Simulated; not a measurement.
Calculated Bi-209 NMR of the central transition for InBiO3

Cell: a Materials Project structure (computed, not necessarily an observed phase).

Space group Pnma (No. 62); a = 6.0956, b = 8.2036, c = 5.6784 Å.

| site | Wyckoff | site symmetry | x | y | z |
| --- | --- | --- | --- | --- | --- |
| In | 4b | -1 | 0.0000 | 0.5000 | 0.5000 |
| Bi | 4c | .m. | 0.9548 | 0.2500 | 0.0121 |
| O9 | 4c | .m. | 0.9504 | 0.7500 | 0.3668 |
| O11 | 8d | 1 | 0.1840 | 0.0584 | 0.1721 |

One atom of each set is listed.

All values are calculated (DFT, PBE, plane waves and PAW, scalar-relativistic, 420 eV cutoff, Γ-centred 4×3×4 k-points, Fermi–Dirac smearing 0.02 eV), not measured.

Bi-209 has I = 9/2 and Q = -516.0 mb (Pyykkö 2018); at 11.7 T its Larmor frequency is ν₀ = 81.5 MHz (from the bare nuclear moment; shielding lowers the observed one by a per cent or two). Only the quadrupole interaction is simulated: positions count from each site's isotropic chemical shift, and shift anisotropy, dipolar and J coupling are left out.

**Question.** Simulate the second-order pattern (static powder, Gaussian broadening 200 kHz) of site Bi (3 O at 2.23–2.29 Å; also 5 O at 2.60–2.90 Å).

**Answer.** The calculation gives C_Q = -156 MHz and η = 0.64, so ν_Q = 6.51 MHz and the centre of gravity lies at -5794 ppm (-472 kHz).

| offset (kHz) | height |
| --- | --- |
| -2479.9 | 0 |
| -2356.1 | 6 |
| -2232.4 | 25 |
| -2108.6 | 37 |
| -1984.8 | 40 |
| -1861.1 | 41 |
| -1737.3 | 43 |
| -1613.5 | 45 |
| -1489.8 | 47 |
| -1366.0 | 50 |
| -1242.2 | 52 |
| -1118.5 | 56 |
| -994.7 | 60 |
| -870.9 | 66 |
| -747.2 | 74 |
| -623.4 | 88 |
| -499.6 | 100 |
| -375.9 | 92 |
| -252.1 | 83 |
| -128.3 | 79 |
| -4.5 | 79 |
| 119.2 | 77 |
| 243.0 | 81 |
| 366.8 | 96 |
| 490.5 | 80 |
| 614.3 | 51 |
| 738.1 | 42 |
| 861.8 | 38 |
| 985.6 | 34 |
| 1109.4 | 22 |
| 1233.1 | 6 |
| 1356.9 | 0 |

Spin–orbit coupling is left out, which by the program's warning shifts gradients at and beside heavy atoms such as Bi by some per cent, and by up to a factor of two. Newer work puts Q(²⁰⁹Bi) near −420 mb, which would lower these couplings by about a fifth.

The run took 59 s of wall time (59 s of CPU time) and 0.85 GiB at its peak, on 1 thread of Arm Neoverse V1 (aarch64; 8 cores open to the job, memory cap 2.5 GiB, no GPU), a shared host with a load of 0.4 a core.
